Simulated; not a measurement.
# HgTe (P3_121): band structure with HSE06

Aim: the band structure of HgTe with HSE06.

All numbers are computed with an electronic-structure code; they aren't measurements. Logs are shortened: lines on timing, memory, paths and dates and some standing lists are left out, and cuts for length are marked.

## Step 1: Starting point

It takes space group P3_121 (No. 152, trigonal). Conventional cell: a = 4.655 Å, b = 4.655 Å, c = 10.423 Å, α = 90.00°, β = 90.00°, γ = 120.00°. Around Hg (site symmetry 2) lie 2 Te at 2.72 Å. Around Te (site symmetry 2) lie 2 Hg at 2.72 Å.

Measurements of this composition are mostly on another form, of space group No. 216.

## Step 2: Band structure, HSE06

input

```
crystal:
  lattice:
    - [4.6554375016, 0.0, 0.0]
    - [-2.3277187508, 4.0317271421, 0.0]
    - [0.0, 0.0, 10.42318864]
  atoms:
    - { symbol: Hg, position: [0.68385847, 0.0, 0.3333333333] }
    - { symbol: Hg, position: [0.0, 0.68385847, 0.6666666667] }
    - { symbol: Hg, position: [0.31614153, 0.31614153, 0.0] }
    - { symbol: Te, position: [0.51442905, 0.0, 0.8333333333] }
    - { symbol: Te, position: [0.0, 0.51442905, 0.1666666667] }
    - { symbol: Te, position: [0.48557095, 0.48557095, 0.5] }
hamiltonian:
  xc: hse06
  pseudopotentials: { kind: paw }
kpoints:
  mp_grid: { grid: [4, 4, 2] }
  band_path:
    path:
      - [[0.0, 0.0, 0.0], [0.5, 0.0, 0.0], [0.3333333333, 0.3333333333, 0.0], [0.0, 0.0, 0.0], [0.0, 0.0, 0.5], [0.5, 0.0, 0.5], [0.3333333333, 0.3333333333, 0.5], [0.0, 0.0, 0.5]]
      - [[0.5, 0.0, 0.5], [0.5, 0.0, 0.0]]
      - [[0.3333333333, 0.3333333333, 0.0], [0.3333333333, 0.3333333333, 0.5]]
    npoints: 4
scf:
  occupations: { method: fermi_dirac, width: 0.05 }
  n_extra_bands: 15
output:
  forces: true
  stress: true
  eigenvalues: true
  fatbands: false
```

Potentials or basis: built-in PAW.

What it wrote:

```text
Warning: output.stress: scf.convergence.dr2_threshold = 1e-7 eV (the SCF's general default) is looser than the 6e-10 eV advised for a printed stress (1e-10 eV for each atom of the cell: 6). What an SCF threshold leaves in a stress goes as its square root, and in the free energy as the threshold itself, and one threshold admits the most on a small cell: of the crystals measured, under no hybrid functional and no lock of the moments, on runs that ended without the residual-converged pass, on stresses that held no estimate of that error, the worst erred by over 100 MPa in a component at 1e-7 eV an atom and by under 5 at 1e-10. Set scf.convergence.dr2_threshold to 6e-10 eV or tighter. The threshold is an SCF's pass mark: one that does not reach it within its budget of iterations ends unconverged, or closes short of it on a stop that the run arms, and scf.convergence.dr2_threshold's page says what that costs each kind of run
Warning: output.stress: scf.exx.energy_threshold = 1e-6 eV is looser than the 6e-8 eV advised for a stress under a hybrid functional (1e-8 eV for each atom of the cell: 6). Every SCF of the exchange loop can meet its threshold on dr2 while the loop round them stops early: no threshold on dr2 bounds what that leaves in the stress. Set scf.exx.energy_threshold to 6e-8 eV or tighter. The threshold is the loop's pass mark: a loop that does not reach it within its budget of cycles ends unconverged, and scf.exx.energy_threshold's page has the law
scf.n_extra_bands = 15 over 54 filled bands (N_el = 108.0): the run solves 69 bands
GPUs: using 1 of 1 available (devices: 1).
Engine: dft, x86_64-unknown-linux-gnu
Pseudopotentials: kind: paw
Pseudopotential: Hg, paw, valence charge 20, recommended cutoff 420 eV (normal), Hg.paw
Pseudopotential: Te, paw, valence charge 16, recommended cutoff 420 eV (normal), Te.paw
Functional definition: HSE06
  parameter a = 0.25
  parameter omega = 0.11/bohr
  exchange = pbe_x - a*pbe_x_sr(omega) + a*exact_x_sr(omega)
  correlation = pbe_c
device memory: the entry about to start is reckoned to put 2.7 GiB on a device that reports 69.4 GiB free (of which the cap on the GPU budget leaves the run 18.0 GiB)
GPU FFT provider: cuFFT
GPU libraries: cuBLAS 13.8.2, cuFFT 12.4.0, cuSOLVER 12.3.4
Crystal: 6 atoms, lattice volume = 195.638 Å³
Basis set: ecut = 420 eV, 3809 PW (Γ), exchange–correlation on 64×64×144 points (8 copies of the dense FFT grid, shifted against one another)
[... 77 lines left out ...]
  E_xc         = -826.017836
  E_vxc        = -871.762808  (∫ρ·V_xc dr)
  E_exx        = -368.298179  (= α·E_x^exact, valence–valence)
  E_paw        = -43682.911779  (= ΣΔE_a)
  E_vpaw       = -2221.264171  (= ΣTr[D̂ρ^β])
  E_aug_tail   = 0.002281  (compensation charges beyond the density's cutoff)
  E_ewald      = -12284.203141
  E_core_change = -6.038407  (= ΣΔE_core)
  E_smearing   = -0.000001  (= −TS)
  E_closure    = 0.000000  (closes the sum)
  Σ components = -62404.255971   (vs F -62404.255971, Δ=7.28e-12)
--- Forces (eV/Å), atoms counted from 1 ---
  atom   1  Hg     0.00425298    -0.00000000    -0.00000000
  atom   2  Hg    -0.00212649     0.00368319    -0.00000000
  atom   3  Hg    -0.00212649    -0.00368319     0.00000000
  atom   4  Te    -0.15136065     0.00000000    -0.00000000
  atom   5  Te     0.07568033    -0.13108217     0.00000000
  atom   6  Te     0.07568033     0.13108217     0.00000000
  max |Σ_I F_I| component: 4.16e-17 eV/Å
--- Stress (GPa, compression-positive) ---
       -0.017513       0.000000      -0.000000
        0.000000      -0.017513       0.000000
       -0.000000       0.000000      -0.616278
  P = ⅓ Tr σ = -0.2171 GPa (-2.171 kbar)
--- Band table (eV; the first three rows and the last of 8) ---
  k-point 0: bands = ["-110.9254", "-110.9254", "-110.9254", "-58.1811", "-58.1811", "-58.1811", "-58.0746", "-58.0746", "-58.0745", "-58.0662", "-58.0660", "-58.0660", "-30.2963", "-30.2963", "-30.2952", "-30.2882", "-30.2880", "-30.2880", "-30.1878", "-30.1878", "-30.1878", "-30.1436", "-30.1434", "-30.1434", "-30.1292", "-30.1292", "-30.1290", "-4.2782", "-3.3223", "-3.3223", "0.3384", "0.3384", "0.5665", "0.5665", "0.5709", "0.6804", "0.7741", "0.7741", "0.7774", "0.9225", "0.9225", "0.9578", "0.9868", "0.9868", "1.0129", "3.8476", "3.8476", "6.9238", "7.0209", "7.3818", "7.3818", "8.4294", "8.4398", "8.4398", "9.8147", "11.5683", "11.5683", "12.5586", "12.5586", "13.3054", "13.9909", "13.9909", "14.8116", "16.0622", "16.4362", "16.4362", "17.0108", "17.0108", "17.4329"]
  k-point 1: bands = ["-110.9254", "-110.9254", "-110.9254", "-58.1811", "-58.1811", "-58.1811", "-58.0747", "-58.0746", "-58.0746", "-58.0661", "-58.0661", "-58.0659", "-30.2966", "-30.2956", "-30.2956", "-30.2881", "-30.2881", "-30.2880", "-30.1879", "-30.1878", "-30.1878", "-30.1435", "-30.1435", "-30.1433", "-30.1293", "-30.1291", "-30.1291", "-4.0086", "-4.0086", "-2.8314", "0.0204", "0.4961", "0.4961", "0.5939", "0.7017", "0.7017", "0.7080", "0.7774", "0.7774", "0.9274", "0.9274", "0.9558", "0.9565", "1.0164", "1.0164", "3.2422", "5.4630", "5.4630", "7.3148", "7.3403", "7.3403", "8.3412", "8.3412", "8.6472", "10.8079", "10.8079", "11.4245", "12.1700", "13.4799", "13.4799", "14.1822", "14.1822", "14.5821", "15.6695", "15.6695", "15.7871", "16.4416", "16.4416", "17.5270"]
  k-point 2: bands = ["-110.9254", "-110.9254", "-110.9254", "-58.1810", "-58.1810", "-58.1809", "-58.0746", "-58.0746", "-58.0745", "-58.0661", "-58.0660", "-58.0660", "-30.2965", "-30.2963", "-30.2949", "-30.2882", "-30.2880", "-30.2879", "-30.1878", "-30.1878", "-30.1877", "-30.1436", "-30.1434", "-30.1433", "-30.1295", "-30.1292", "-30.1288", "-3.9809", "-3.2975", "-3.2050", "0.3194", "0.3430", "0.5616", "0.6352", "0.7036", "0.7296", "0.7893", "0.8047", "0.8414", "0.9146", "0.9491", "1.0064", "1.0231", "1.0602", "1.0704", "3.6964", "4.0924", "4.9081", "6.2476", "6.7687", "7.0243", "7.1938", "7.8480", "8.2701", "10.6946", "11.3792", "11.5841", "12.2812", "13.4402", "13.7565", "14.1758", "14.5218", "15.0303", "15.8429", "16.1948", "16.6656", "16.9279", "17.5472", "18.1024"]
  k-point 7: bands = ["-110.9254", "-110.9254", "-110.9254", "-58.1809", "-58.1808", "-58.1808", "-58.0746", "-58.0745", "-58.0745", "-58.0660", "-58.0660", "-58.0659", "-30.2971", "-30.2953", "-30.2952", "-30.2881", "-30.2881", "-30.2877", "-30.1877", "-30.1877", "-30.1876", "-30.1435", "-30.1433", "-30.1433", "-30.1294", "-30.1293", "-30.1286", "-3.5165", "-3.4494", "-3.0347", "0.0941", "0.6263", "0.6438", "0.6786", "0.7371", "0.7577", "0.8121", "0.8581", "0.8857", "0.9657", "0.9659", "1.0061", "1.0174", "1.1008", "1.3849", "3.5859", "3.6656", "4.2026", "5.5958", "5.6451", "6.6458", "6.7448", "7.0567", "7.9410", "10.8266", "11.0471", "11.4660", "13.1782", "13.2460", "14.2825", "14.5282", "14.9758", "15.2100", "16.0172", "16.8196", "17.0958", "17.8264", "17.9030", "18.8175"]
```

bands.tsv:

```text
[... 61 lines left out ...]
```

Wall time 82 s (1 × NVIDIA H100 80GB HBM3 with 2 threads of AMD EPYC 7R13 (Zen 3), shared host); peak memory 2.7 GiB.

Results:

```yaml
Free_energy: -62404.2560 eV
Pressure: -0.2 GPa
Largest_force: 0.151 eV/Å
Band_gap_on_the_k_mesh: 1.17 eV, indirect (least direct gap 1.37 eV)
Band_gap_along_the_path: 1.17 eV, indirect (least direct gap 1.37 eV)
```

Forces in eV/Å, atoms in the order of the input:
```
Hg   0.004  0.000  0.000
Hg  -0.002  0.004  0.000
Hg  -0.002 -0.004  0.000
Te  -0.151  0.000  0.000
Te   0.076 -0.131  0.000
Te   0.076  0.131  0.000
```

Levels at the corners of the path, in eV from the valence-band top:
```csv
point,band 52,band 53,band 54,band 55,band 56,band 57
Γ,-0.22,-0.21,-0.21,1.17,2.92,2.92
M,-1.43,-1.13,-0.94,1.35,2.28,2.46
K,-1.47,-1.02,-1.02,1.55,2.29,2.29
Γ,-0.22,-0.21,-0.21,1.17,2.92,2.92
A,-0.31,-0.31,0.00,2.16,2.16,2.78
L,-1.99,-1.12,-0.80,1.63,2.24,3.03
H,-2.43,-2.12,-0.89,2.41,2.95,2.95
A,-0.31,-0.31,0.00,2.16,2.16,2.78
L,-1.99,-1.12,-0.80,1.63,2.24,3.03
M,-1.43,-1.13,-0.94,1.35,2.28,2.46
K,-1.47,-1.02,-1.02,1.55,2.29,2.29
H,-2.43,-2.12,-0.89,2.41,2.95,2.95
```

Caveat: spin-orbit coupling is left out, which moves the levels of the heavy elements; the PAW data sets come from PBE, with cores solved anew for the run's functional, which leaves a small shift of forces and pressure; the thresholds are loose for stress.
